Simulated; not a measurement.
Relaxed (100) slab cut from GaSb (space group P6_3mc (No. 186)); the slab's formula is GaSb, its outer planes GaSb (top) and GaSb (bottom):

```xyz
12
Lattice="4.3051 0.0000 0.0000 0.0000 7.1009 0.0000 0.0000 0.0000 23.6994" Properties=species:S:1:pos:R:3 pbc="T T T"
Ga    0.0000    6.7540    8.0979
Sb    0.0000    4.3424    7.2083
Ga    2.1526    3.7373    8.6500
Sb    2.1526    1.0141    8.7526
Ga    2.1526    7.1654   11.2662
Sb    2.1526    4.5046   11.1900
Ga    0.0000    3.6150   12.4333
Sb    0.0000    0.9542   12.5094
Ga    0.0000    7.2878   15.0495
Sb    0.0000    4.5646   14.9468
Ga    2.1526    3.2036   15.6015
Sb    2.1526    0.7920   16.4912
```

Computed with DFT PBEsol, scalar-relativistic, plane waves, PAW. Cutoff 420 eV; k points 8×5×1 on the computed 12-atom cell (Γ-centred); Gaussian smearing, width 0.10 eV; no spin polarisation. A dipole correction removes the field between periodic images along c.

The potential is the smooth part; its values at the atoms depend on the PAW datasets.

Task: How does the plane-averaged electrostatic potential energy of an electron run along c, counted from the top of the valence band?

Result: (z (Å), V (eV)): (2.37, 4.49), (2.67, 4.49), (2.96, 4.49), (3.26, 4.49), (3.55, 4.49), (3.85, 4.48), (4.15, 4.48), (4.44, 4.47), (4.74, 4.45), (5.04, 4.41), (5.33, 4.32), (5.63, 4.12), (5.92, 3.70), (6.22, 2.76), (6.52, 1.21), (6.81, -0.19), (7.11, -1.35), (7.41, -2.72), (7.70, -4.08), (8.00, -5.53), (8.29, -6.20), (8.59, -6.02), (8.89, -4.77), (9.18, -2.81), (9.48, -0.37), (9.78, 1.60), (10.07, 1.92), (10.37, 0.50), (10.66, -1.77), (10.96, -3.40), (11.26, -4.34), (11.55, -5.16), (11.85, -5.83), (12.15, -5.16), (12.44, -4.34), (12.74, -3.41), (13.03, -1.77), (13.33, 0.50), (13.63, 1.92), (13.92, 1.59), (14.22, -0.37), (14.52, -2.81), (14.81, -4.77), (15.11, -6.02), (15.40, -6.20), (15.70, -5.54), (16.00, -4.08), (16.29, -2.72), (16.59, -1.35), (16.89, -0.20), (17.18, 1.21), (17.48, 2.75), (17.77, 3.69), (18.07, 4.12), (18.37, 4.32), (18.66, 4.41), (18.96, 4.45), (19.26, 4.47), (19.55, 4.48), (19.85, 4.48), (20.14, 4.48), (20.44, 4.48), (20.74, 4.48), (21.03, 4.48), (21.33, 4.48)

The vacuum level lies 4.49 eV above the top of the valence band.

Spin-orbit coupling is left out, which matters for the bands of heavy elements.

The reference crystal is the wurtzite form of GaSb, which isn't its usual structure.

Cost: 1 run of about 17 core-minutes, on Intel Xeon Platinum 8259CL (Skylake/Cascade Lake) (shared hosts).